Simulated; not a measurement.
**Relaxation of P₂W**

The calculation used DFT PBE, scalar-relativistic, plane waves, PAW. Run with 420 eV cutoff, 18×18×18 k-mesh, Gaussian smearing of 0.10 eV, no spin polarisation.

What was changed in Si2W: Si → P on all its sites, cell and atoms relaxed.

Spin–orbit coupling is left out, which can shift energies with elements as heavy as these.

Command:

```bash
dft run input.yaml --threads 1 --pin off --max-ram 2560MiB --backend cpu --events-out ev --progress --plain --runs-dir out
```

Input:

```yaml
crystal:
  lattice:
    - [-1.6247788913, 1.6247788913, 3.9303963967]
    - [1.6247788913, -1.6247788913, 3.9303963967]
    - [1.6247788913, 1.6247788913, -3.9303963967]
  atoms:
    - { symbol: P, position: [0.3330384724, 0.3330384724, 0.0] }
    - { symbol: P, position: [0.6669615276, 0.6669615276, 0.0] }
    - { symbol: W, position: [0.0, 0.0, 0.0] }
basis:
  ecutwfc: 420
kpoints:
  mp_grid: { grid: [18, 18, 18] }
hamiltonian:
  xc: pbe
scf:
  occupations: { method: gaussian, width: 0.1 }
output:
  forces: true
  stress: true
  eigenvalues: true
relax:
  adjacent_minimum: "off"
  f_tol: 0.01
  max_steps: 60
  cell: { stress_tol: 0.1 }
```

F is the free energy. Steps run on the plane waves of an earlier cell, but the last one, and at times one on the way, on a freshly chosen basis, so a repeated geometry can differ a little in energy.

Steps:

```tsv
step	F − F(1) (eV)	largest force component (eV/Å)	V (Å³/atom)	P (GPa)
1	0.0000	0.082	13.835	-0.08
2	-0.0009	0.039	13.814	0.01
3	-0.0010	0.017	13.814	-0.03
4	-0.0011	0.000	13.807	0.03
5	-0.0010	0.000	13.807	0.03
```

Relaxed structure:

```
CELL_PARAMETERS angstrom
-1.62141 1.62141 3.93894
1.62141 -1.62141 3.93894
1.62141 1.62141 -3.93894
ATOMIC_POSITIONS crystal
P 0.33211 0.33211 0.00000
P 0.66789 0.66789 0.00000
W 0.00000 0.00000 0.00000
```

The structure is tetragonal, space group I4/mmm (No. 139). Conventional cell: a = 3.243 Å, b = 3.243 Å, c = 7.878 Å, α = 90.00°, β = 90.00°, γ = 90.00°. Around P (site symmetry 4mm) lie 5 W at 2.62 to 2.65 Å and 5 P at 2.63 to 2.65 Å. W (site symmetry 4/mmm) is surrounded by 10 P at 2.62 to 2.65 Å.

The run converged. It took 80 s on 1 thread of Oxide Virtual Turin-like Processor (Zen 5), on a shared host, peak memory 0.69 GiB.